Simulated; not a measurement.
## ZrO₂: how the free axis answers a strain

ZrO₂, I4_1/amd, a = 4.013 Å, c = 10.696 Å. This isn't the usual stable structure of the compound. The program: r2SCAN, PAW, 500 eV, Γ-centred 6×6×2 mesh on 12 atoms, Gaussian smearing 0.02 eV; no spin polarisation. Series: uniaxial strain along c, with a, b and atoms relaxed; x is the strain in per cent. y is the change of a in per cent of 4.013 Å.

```tsv
x (%)	y (%)
-4.5	1.43
-3.0	0.96
-1.5	?
0.0	0.00
1.5	-0.48
3.0	-0.96
4.5	-1.45
```

Q: Fit y = c1 x + c2 x² to the other rows, say what c1 measures, and predict the missing y.

A: Least squares on the rows shown. y = −0.3200 x − 0.0004103 x². So −c1 = 0.320 is Poisson's ratio for this pair of axes. At x = -1.5 the fit asked for gives 0.48 %. The run gave 0.49 %, so the fit is 0.01 % too low, a small miss on the scale of the series.

Run times: 14 of the runs behind this (inputs of 12 atoms) took 34 s to 3.8 min of wall time each (median 3.1 min), on one thread of Arm Neoverse V1 or Intel Xeon at 2.5 GHz (Skylake/Cascade Lake). The hosts were shared with other jobs. The program was a development build.
